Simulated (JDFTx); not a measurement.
# TiGa under changes of volume

One of the cells (15.451 Å³/atom); the others are scaled copies at fixed shape and fractional positions:

```
CELL_PARAMETERS angstrom
2.79596 0.00000 0.00000
0.00000 2.79596 0.00000
0.00000 0.00000 3.95289
ATOMIC_POSITIONS crystal
Ga 0.00000 0.00000 0.00000
Ti 0.50000 0.50000 0.50000
```

The cell comes from a database or a generator and needn't be the stable form of this composition.

```yaml
Program: JDFTx 1.7.0 (patched build)
Functional: PBE
Potentials_or_basis: PseudoDojo-SR-PBE-0.5-standard
Cutoff: 1143 eV
Density_cutoff: 9143 eV
k_mesh: 9 × 9 × 7
Occupations: fermi-dirac, width 0.05 eV
Spin: no spin polarisation
```

| volume (Å³/atom) | energy over the lowest point (meV/atom) | pressure (GPa) |
| --- | --- | --- |
| 14.524 | 41.57 | 11.5 |
| 14.833 | 22.63 | 8.2 |
| 15.142 | 9.78 | 5.2 |
| 15.451 | 2.42 | 2.5 |
| 15.760 | 0.00 | 0.0 |
| 16.069 | 2.05 | -2.1 |
| 16.378 | ? | ? |

Q: What does the run at 16.378 Å³/atom give?

A: Energy over the lowest point 8.13 meV/atom; pressure -4.1 GPa.

Worked out: A Birch-Murnaghan fit of order 3 (a polynomial in V^(-2/3)) to the other rows has its minimum at 15.77 Å³/atom with B0 = V·E''(V) = 118 GPa and B' = 4.2 at fixed shape and positions, which overstates the stiffness. It gives 8.12 meV/atom at 16.378 Å³/atom, against the run's 8.13, and -dE/dV = -4.1 GPa, against -4.1.

Energies are extrapolated to zero smearing.

Time and hardware: 7 timed runs behind this (PBE equation of state; inputs of 2 atoms) took 93 s to 1.8 min of wall time each (median 1.7 min), on one thread of Arm Neoverse V1. Launch command: `jdftx -c 1 -i TiGa.in -o TiGa.out`. The hosts were shared with other jobs.
